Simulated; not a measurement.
**GaAs: the effect of functional**

Crystal: GaAs.

```
CELL_PARAMETERS angstrom
2.72753 0.00000 0.00000
0.00000 5.37283 0.00000
0.00000 0.00000 2.87745
ATOMIC_POSITIONS crystal
As 0.00000 0.00000 0.00061
Ga 0.00000 0.50000 0.64939
```

Measurements of this composition are mostly on another form, of space group No. 216.

The cell isn't the ideal one: volume scaled by 1.06.

Alike in all runs:

| Quantity | Value |
| --- | --- |
| Program | unnamed code |
| Task | single point |
| Potentials or basis | built-in PAW |
| k mesh | 10 × 5 × 9 |
| Occupations | fermi-dirac, width 0.05 eV |
| Spin | no spin polarisation |

```csv
functional,cutoff,pressure (GPa),largest force (eV/Å)
LDA,420 eV (not typed: the program's choice for these potentials),-7.9,0.12
PBEsol,420 eV (not typed: the program's choice for these potentials),?,?
r2SCAN,500 eV (not typed: the program's choice for these potentials),-5.4,0.15
```

**Question.** What does the run with functional PBEsol give?

**Answer.** Pressure -6.4 GPa; largest force 0.09 eV/Å.

Caveats: the PAW data sets come from PBE, with cores solved anew for the run's functional, which leaves a small shift of forces and pressure.

Wall time of the runs with 2 atoms in the input: PBEsol single point, 2 s; LDA single point, 3.4 s; r2SCAN single point, 5.2 s. They ran on 2 threads of Intel Xeon Platinum 8488C (Sapphire Rapids). This isn't a like-for-like benchmark. The hosts were shared with other jobs. The program was a development build.
